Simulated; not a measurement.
Write the native input for the program that does the following.

```yaml
Task: dielectric tensor
Functional: PBE
Potentials_or_basis: all-electron PAW datasets made for the crystal
Cutoff: 270 eV (chosen from the basis error)
k_mesh: 7 × 7 × 7
Occupations: fixed
Spin: no spin polarisation
```

RbAu:

```
Au Rb
1.0
     4.09800    0.00000    0.00000
     0.00000    4.09800    0.00000
     0.00000    0.00000    4.09800
Au Rb
1 1
Direct
  0.00000 0.00000 0.00000
  0.50000 0.50000 0.50000
```

These files were run (other wordings do the same):

input.yaml

```yaml
crystal:
  lattice:
    - [4.098, 0.0, 0.0]
    - [0.0, 4.098, 0.0]
    - [0.0, 0.0, 4.098]
  atoms:
    - { symbol: Au, position: [0.0, 0.0, 0.0] }
    - { symbol: Rb, position: [0.5, 0.5, 0.5] }
kpoints:
  mp_grid: { grid: [7, 7, 7] }
scf:
  occupations: { method: fixed }
hamiltonian:
  xc: pbe
  pseudopotentials: { kind: all_electron, datasets: crystal }
output: {}
dielectric: {}
```

Potentials or basis: all-electron PAW datasets made for the crystal.

Run with:

```sh
$ dft run input.yaml --threads 1 --pin off --max-ram 3072MiB --backend cpu --events-out ev --progress --plain --runs-dir out
```

It gave:

```
Band gap on the k mesh                  : 1.10 eV, indirect (least direct gap 2.34 eV)
Electronic dielectric tensor (diagonal) : 5.71
Born charges (mean of the diagonal)     : Au -1.19; Rb +1.19 e
```

Caveat: spin-orbit coupling is left out, which moves the levels of the heavy elements; an odd mesh through Γ misses points on the zone boundary, where band edges often lie.

Run time: 38 s on 1 thread of Intel(R) Xeon(R) Processor @ 2.70GHz (shared host), peak memory 0.73 GiB.
